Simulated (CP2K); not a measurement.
Crystal: RbH.

```
Rb H
1.0
     4.26880    0.00000    0.00000
     2.13440    3.69689    0.00000
     2.13440    1.23230    3.48546
Rb H
1 1
Direct
  0.00000 0.00000 0.00000
  0.50000 0.50000 0.50000
```

Program: CP2K 2026.2. Alike in all runs: task band structure; no spin polarisation; cell as given; k mesh 8 × 8 × 8.

Order these runs on this cell by their band gap on the k mesh, lowest first.
A. level TB-mBJ; potentials or basis POTENTIAL_UZH Rb GTH-PBE-q9, H GTH-PBE-q1; TZVP-MOLOPT-PBE-GTH basis; smearing fermi-dirac 0.1 eV; EPS_DEFAULT 1.0E-10; NGRIDS 5; points a segment of the path (NPOINTS) 8; bands added on the path 4; CUTOFF of the grids 800 Ry
B. level r2SCAN; potentials or basis POTENTIAL_UZH Rb GTH-SCAN-q9, H GTH-SCAN-q1; TZVP-MOLOPT-SCAN-GTH basis; smearing fermi-dirac 0.01 eV; EPS_DEFAULT 1.0E-9; NGRIDS 4; points a segment of the path (NPOINTS) 10; bands added on the path 4; CUTOFF of the grids 800 Ry
C. level PBEsol; potentials or basis POTENTIAL_UZH Rb GTH-PBE-q9, H GTH-PBE-q1; TZVP-MOLOPT-PBE-GTH basis; smearing fermi-dirac 0.05 eV; EPS_DEFAULT 1.0E-10; NGRIDS 5; points a segment of the path (NPOINTS) 6; bands added on the path 6; CUTOFF of the grids 550 Ry
D. level LDA; potentials or basis GTH_POTENTIALS Rb GTH-PADE-q9, H GTH-PADE-q1; TZVP-MOLOPT-PBE-GTH basis; smearing fermi-dirac 0.1 eV; EPS_DEFAULT 1.0E-9; NGRIDS 5; points a segment of the path (NPOINTS) 8; bands added on the path 4; CUTOFF of the grids 550 Ry

D (2.55 eV), C (2.76 eV), B (3.33 eV), A (3.49 eV).

Caveats: the basis of atomic orbitals isn't converged, which shifts pressures, moduli and gaps; this is a model potential without an energy functional, so only levels have meaning (some runs).

Wall times with 2 atoms in the input: LDA band structure, 29 s; PBEsol band structure, 40 s; r2SCAN band structure, 1.8 min; TB-mBJ band structure, 2.8 min. They ran on one thread of Arm Neoverse V1. Launch command: `OMP_NUM_THREADS=1 cp2k.psmp -i rbh_bands.inp -o rbh_bands.out`. Each time covers all that its run computed. The hosts were shared with other jobs, which can slow a run.
